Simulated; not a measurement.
The system is TbCd.

```
Tb Cd
1.0
     3.73400    0.00000    0.00000
     0.00000    3.73400    0.00000
     0.00000    0.00000    3.73400
Tb Cd
1 1
Direct
  0.00000 0.00000 0.00000
  0.50000 0.50000 0.50000
```

Alike in all runs: program unnamed; functional PBE; potentials or basis built-in PAW; cutoff 420 eV (not typed: the program's choice for these potentials); k mesh 7 × 7 × 7; occupations fermi-dirac, width 0.05 eV.

The same cell was started in several ways:

```csv
start,free energy over the lowest (meV/atom),net moment (μB),site or absolute moments (μB),gap
"collinear spin, random start of up to 0.17 μB",0.0,6.00,Tb +5.84; Cd +0.01,none (metal or under the smearing width)
no spin polarisation,2622.5,-,-,none (metal or under the smearing width)
"collinear spin, ferromagnetic start of up to 6 μB",0.0,6.00,Tb +5.84; Cd +0.01,none (metal or under the smearing width)
```

Allowing spin polarisation gains 2622 meV/atom. A still lower state may exist.

Caveats: without U or exact exchange the f levels are misplaced, which can close gaps and shift moments and volumes; the magnetic or orbital state may not be the lowest (some runs); spin-orbit coupling is left out, which moves the levels of the heavy elements (some runs).

Time and hardware: 3 timed runs behind this (PBE single point; inputs of 2 atoms) took 0.95 s to 2.2 min of wall time each, on 2 threads of Arm Neoverse V2. Launch command: `dft run input.yaml --threads 2 --pin off --max-ram 5632MiB --backend cpu --events-out ev --progress --plain --runs-dir out`. The hosts were shared, so the times are rough. The program was a development build.
